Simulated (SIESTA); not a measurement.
Runs of SIESTA 5.4.2 on HgS. The structure is cubic, space group F-43m (No. 216). Conventional cell: a = 5.852 Å, b = 5.852 Å, c = 5.852 Å, α = 90.00°, β = 90.00°, γ = 90.00°. Hg (site symmetry -43m) is surrounded by 4 S at 2.53 Å. Around S (site symmetry -43m) lie 4 Hg at 2.53 Å. Measurements of this composition are mostly on another form, of space group No. 152.

```csv
potentials or basis,spin,k mesh,gap on the mesh (eV),pressure (GPa)
"PseudoDojo 0.4 standard (PBE files), DZP (energy shift 0.003 Ry; two zetas on semicore shells)",off,8 × 8 × 8,none,5.1
"PseudoDojo 0.4 standard (PBE files, fully relativistic), DZP (energy shift 0.003 Ry; two zetas on semicore shells)","non-collinear, zero start, SOC",6 × 6 × 6,0.07,4.4
"SPMS 1.0 (PBE files) or PseudoDojo by element, DZP (energy shift 0.003 Ry; two zetas on semicore shells)",off,8 × 8 × 8,1.25,(a)
"SG15 1.2 (PBE files) or PseudoDojo by element, DZP (energy shift 0.003 Ry; two zetas on semicore shells)",off,8 × 8 × 8,1.41,(b)
"PseudoDojo 0.5 standard (PBE files), DZP (energy shift 0.003 Ry; two zetas on semicore shells)",off,8 × 8 × 8,none,5.1
```

Alike in all rows: task band structure; level PBE; cell as given; smearing fermi-dirac 0.05 eV; grid cutoff 800 Ry; energy shift 0.003 Ry.

Fill in the values left out.

(a) 4.3; (b) 4.1.

Caveats: the basis of atomic orbitals isn't converged, which shifts pressures, moduli and gaps; short orbitals over semicore shells can move pressures by several GPa (some runs); the valence orbitals were made in a potential fitted to the semicore shell under them, which widens gaps by tenths of an eV or more (some runs); spin-orbit coupling is left out, which moves the levels of the heavy elements (some runs).

A k mesh can miss the band edges, and rows without SOC leave out spin-orbit coupling on Hg.

A gap of «none» marks a metal or a gap under the smearing width.

Wall times with 2 atoms in the input: PBE band structure with spin-orbit coupling, 45 s on one thread of Arm Neoverse V1; PBE band structure (4 runs), 46 to 54 s each on one thread of AMD EPYC 7571. Launch command of the longest: `siesta < HgS.fdf > HgS.out 2>&1`. Each time covers all that its run computed. The hosts were shared, so the times are rough.
